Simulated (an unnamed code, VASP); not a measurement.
Two plane-wave programs on TiH

File INCAR:

```
SYSTEM = TiH
  PREC = Accurate
  ENCUT = 520
  EDIFF = 1E-6
  ISMEAR = -1
  SIGMA = 0.05
  LREAL = .False.
  LASPH = .True.
  NELM = 80
  ALGO = Normal
  ISIF = 2
  LWAVE = .False.
  LCHARG = .False.
  GGA = CA
  NBANDS = 21
```

KPOINTS

```
regular mesh
0
Gamma
  8 8 5
  0 0 0
```

File POSCAR:

```
TiH
1.0
    2.9474928546      0.0000000000      0.0000000000
    0.0000000000      2.9474928546      0.0000000000
    0.0000000000      0.0000000000      4.5681404800
Ti H
2 2
Direct
    0.5125000000      0.0000000000      0.5062500000
    0.0000000000      0.5000000000      0.0000000000
   -0.0125000000      0.0000000000      0.2437500000
    0.0000000000      0.0000000000      0.7500000000
```

Input for the unnamed code:

```yaml
crystal:
  lattice:
    - [2.9474928546, 0.0, 0.0]
    - [0.0, 2.9474928546, 0.0]
    - [0.0, 0.0, 4.56814048]
  atoms:
    - { symbol: Ti, position: [0.5125, 0.0, 0.50625] }
    - { symbol: Ti, position: [0.0, 0.5, 0.0] }
    - { symbol: H, position: [-0.0125, 0.0, 0.24375] }
    - { symbol: H, position: [0.0, 0.0, 0.75] }
kpoints:
  mp_grid: { grid: [8, 8, 5] }
scf:
  occupations: { method: fermi_dirac, width: 0.05 }
hamiltonian:
  xc: lda
  pseudopotentials: { kind: paw }
output:
  forces: true
  stress: true
  eigenvalues: true
  populations: true
```

Change from the starting cell: shortest bond scaled by 1.05, PAW files.

Alike in both runs: task single point; functional LDA; k mesh 8 × 8 × 5; occupations fermi-dirac, width 0.05 eV; no spin polarisation.

```csv
,VASP,unnamed code
version,VASP 6.6.1,unnamed code
potentials or method,"VASP PAW LDA potentials, release 64 (Ti_sv, H)","PAW with the unnamed code's default frozen-core files, scalar-relativistic"
plane-wave cutoff (eV),520,420
valence electrons in the cell,26,26
```

VASP gave:

* pressure (GPa): -6.4
* largest component of the traceless stress (GPa): 0.76
* rms of the force components (eV/Å): 0.218

Task: Estimate the unnamed code's values.

Result: Pressure (GPa): -6.5; largest component of the traceless stress (GPa): 0.73; rms of the force components (eV/Å): 0.217.

Atom by atom the forces differ by 0.001 eV/Å (rms over components).

How long it took:

- unnamed code: 2.3 s of wall time on 1 thread of an AMD EPYC 9R45 (Zen 5), started by `dft run input.yaml --threads 1 --pin off --max-ram 3072MiB --backend cpu --events-out ev --progress --plain --runs-dir out`.

Each run was timed once on a host shared with other jobs, which can slow it. A run may also have computed things that aren't shown. The unnamed code was a development build.
